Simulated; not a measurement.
# CaSi2: how settings move the results

The task here is to estimate one member of a computed series from the others.

Program: an electronic-structure code. Level of theory: DFT PBEsol, scalar-relativistic, plane waves, PAW. These are calculated values, not measurements.

**The system as given**

Symmetry: R-3m, No. 166, trigonal system. The conventional cell has a = 3.870 Å, b = 3.870 Å, c = 30.348 Å, α = 90.00°, β = 90.00°, γ = 120.00°. Ca (site symmetry 3m) has 7 Si at 3.02 to 3.11 Å as nearest neighbours. Si (site symmetry 3m) is surrounded by 3 Si at 2.37 Å and 3 Ca at 3.02 Å. Si (site symmetry 3m) has 3 Si at 2.43 Å and 4 Ca at 3.11 Å as nearest neighbours.

As a file:

```xyz
6
Lattice="1.9348 1.1171 10.1159 -1.9348 1.1171 10.1159 0.0000 -2.2341 10.1159" Properties=species:S:1:pos:R:3 pbc="T T T"
Ca    0.0000    0.0000   27.9224
Ca    0.0000    0.0000    2.4254
Si    0.0000    0.0000   19.8313
Si    0.0000    0.0000   10.5165
Si    0.0000    0.0000    5.5329
Si    0.0000    0.0000   24.8149
```

Source of the structure: the Materials Project (structure only). It is taken as it stands there.

The first run:

Input file input.yaml:

```yaml
crystal:
  lattice:
    - [1.9348043877, 1.1170598341, 10.1159250539]
    - [-1.9348043877, 1.1170598341, 10.1159250539]
    - [0.0, -2.2341196682, 10.1159250539]
  atoms:
    - { symbol: Ca, position: [0.92008074, 0.92008074, 0.92008074] }
    - { symbol: Ca, position: [0.07991926, 0.07991926, 0.07991926] }
    - { symbol: Si, position: [0.65346771, 0.65346771, 0.65346771] }
    - { symbol: Si, position: [0.34653229, 0.34653229, 0.34653229] }
    - { symbol: Si, position: [0.18231615, 0.18231615, 0.18231615] }
    - { symbol: Si, position: [0.81768385, 0.81768385, 0.81768385] }
basis:
  ecutwfc: 420
kpoints:
  mp_grid: { grid: [6, 6, 6] }
hamiltonian:
  xc: pbesol
scf:
  occupations: { method: gaussian, width: 0.1 }
output:
  forces: true
  stress: true
  eigenvalues: true
```

Among the steps run: A first look at the start; The base run; Plane-wave cutoff: 150 eV; Plane-wave cutoff set to 200 eV; Plane-wave cutoff: 250 eV; Plane-wave cutoff: 300 eV; Plane-wave cutoff: 350 eV; Plane-wave cutoff set to 380 eV; Plane-wave cutoff set to 460 eV; Plane-wave cutoff: 520 eV; Plane-wave cutoff set to 600 eV; Plane-wave cutoff: 700 eV; Plane-wave cutoff set to 850 eV.

One table of the session follows, with a row left open; its other results are not shown here.

| cutoff (eV) | ΔE (meV/atom) | pressure (GPa) | largest change of a force component (eV/Å) |
| --- | --- | --- | --- |
| 150 | 2959 | 0.57 | 0.217 |
| 200 | ? | ? | ? |
| 250 | 101 | -1.31 | 0.043 |
| 300 | 20.2 | -1.46 | 0.009 |
| 350 | 3.64 | -1.47 | 0.003 |
| 380 | 1.19 | -1.48 | 0.001 |
| 420 | 0.29 | -1.49 | 0.000 |
| 460 | 0.16 | -1.49 | 0.000 |
| 520 | 0.13 | -1.49 | 0.000 |
| 600 | 0.05 | -1.49 | 0.000 |
| 700 | 0.02 | -1.49 | 0.000 |
| 850 | 0.00 | -1.49 | 0.000 |

Estimate the missing values for cutoff (eV) = 200.

Worked estimate for «ΔE (meV/atom)». A straight line through the neighbours (150, 2959) and (250, 101) gives 2959 + (101 − 2959) × (200 − 150) / (250 − 150) = 1530; a parabola fitted to 3 rows on both sides gives 1081.

**Answer.** ΔE (meV/atom): 569; pressure (GPa): 0.21; largest change of a force component (eV/Å): 0.069. In «ΔE (meV/atom)» the line misses by +961 and the parabola by +512.

Limits of these values: The settings are coarse, so take the values as rough. Warnings in the runs' records: cutoff below recommended.

Run times: 13 of the runs behind this (PBEsol single point; inputs of 6 atoms) took 9.8 to 94 s of wall time each (median 40 s), on one thread (processor not recorded). The program was a development build.
